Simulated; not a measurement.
KBF4: ³⁹K NMR of the central transition

Cell: a computed structure from the Materials Project (it need not be an observed phase).

Space group Pnma (No. 62); a = 8.5337, b = 5.3624, c = 6.9410 Å.

| site | Wyckoff | site symmetry | x | y | z |
| --- | --- | --- | --- | --- | --- |
| K | 4c | .m. | 0.6831 | 0.2500 | 0.3413 |
| B | 4c | .m. | 0.0637 | 0.2500 | 0.6891 |
| F9 | 8d | 1 | 0.4220 | 0.5363 | 0.3071 |
| F13 | 4c | .m. | 0.9167 | 0.2500 | 0.6001 |
| F17 | 4c | .m. | 0.1847 | 0.2500 | 0.5523 |

One atom of each set is listed.

The numbers come from a DFT calculation (PBE, plane waves and PAW, scalar-relativistic, 420 eV cutoff, Γ-centred 3×4×3 k-points, Fermi–Dirac smearing 0.02 eV).

³⁹K has I = 3/2 and Q = 60.30 mb (Pyykkö 2018); at 35.2 T its Larmor frequency is ν₀ = 70.0 MHz. Only the quadrupole interaction is simulated: positions count from each site's isotropic chemical shift, and J coupling is left out, as are shift anisotropy and dipolar coupling, which fast spinning averages.

Question: Simulate the second-order pattern (fast magic-angle spinning, Gaussian broadening 0.07 kHz) of site K (12 F at 2.68–3.27 Å).

Answer: The calculation gives C_Q = 1.21 MHz and η = 0.83, so ν_Q = 0.606 MHz and the centre of gravity lies at -9.22 ppm (-0.646 kHz).

offset (kHz), height and a bar:
```
   -1.548          0 
   -1.506          1 
   -1.464          4 #
   -1.422          8 ##
   -1.380         11 ###
   -1.338         16 #####
   -1.296         19 ######
   -1.254         20 ######
   -1.212         21 ######
   -1.170         22 #######
   -1.128         23 #######
   -1.086         24 #######
   -1.044         25 ########
   -1.002         27 ########
   -0.960         28 #########
   -0.918         31 #########
   -0.876         34 ##########
   -0.834         48 ##############
   -0.792         79 ########################
   -0.750        100 ##############################
   -0.708         95 #############################
   -0.666         92 ############################
   -0.624         91 ###########################
   -0.582         76 #######################
   -0.540         63 ###################
   -0.498         56 #################
   -0.456         50 ###############
   -0.414         46 ##############
   -0.372         43 #############
   -0.330         40 ############
   -0.288         38 ###########
   -0.246         36 ###########
   -0.204         35 ##########
   -0.162         33 ##########
   -0.120         32 ##########
   -0.078         30 #########
   -0.036         25 #######
    0.006         11 ###
    0.048          1 
    0.090          0
```

Run time: the run behind this (24 atoms in its input) took 29 s of wall time on one thread of Intel Xeon Platinum 8375C (Ice Lake). Command: `dft run input.yaml --threads 1 --pin off --max-ram 2560MiB --backend cpu --events-out ev --progress --plain --runs-dir out`. The host was shared with other jobs. The program was a development build.
